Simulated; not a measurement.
Rough cost of magnetic runs on MnAu (P4/mmm), 1 thread of Arm Neoverse V1, on a shared host.

```
Mn Au
1.0
     3.18872    0.00000    0.00000
     0.00000    3.18872    0.00000
     0.00000    0.00000    3.30986
Mn Au
1 1
Direct
  0.50000 0.50000 0.50000
  0.00000 0.00000 0.00000
```

| run | functional, mesh | k points solved | bands | iterations | wall time (s) | peak memory (GiB) |
| --- | --- | --- | --- | --- | --- | --- |
| LAPW: total moment held at 4.61 μB | PBE, 10×10×10 | 126 | 38 | 11 | 96 | 0.84 |
| PAW: total moment held at 2.81 μB | PBE, 10×10×10 | 126 | 23 | 13 | 19 | 0.42 |
| LAPW: no spin polarisation | PBE, 10×10×10 | 126 | 35 | 13 | 56 | 0.57 |
| PAW: free moments from the typed start | PBE, 10×10×10 | 126 | 23 | 14 | 21 | 0.41 |
| LAPW: free moments | PBE, 10×10×10 | 126 | 38 | 14 | 130 | 0.85 |
| PAW: total moment held at 5.24 μB | PBE, 10×10×10 | 126 | 24 | 12 | 16 | 0.42 |
| PAW: field of 600 T on the spins | PBE, 10×10×10 | 126 | 23 | 14 | 19 | 0.42 |
| AE-PAW: total moment held at 5.24 μB | PBE, 10×10×10 | 126 | 24 | 12 | 35 | 0.8 |
| LAPW: field of 600 T on the spins | PBE, 10×10×10 | 126 | 38 | 17 | 130 | 0.84 |

(1) Roughly how much dearer is an iteration by LAPW than by PAW among the runs with the first row's mesh and spin treatment (collinear)?

## Answers

(1) About 6 times (medians of wall time over iterations; times from a shared host are rough).
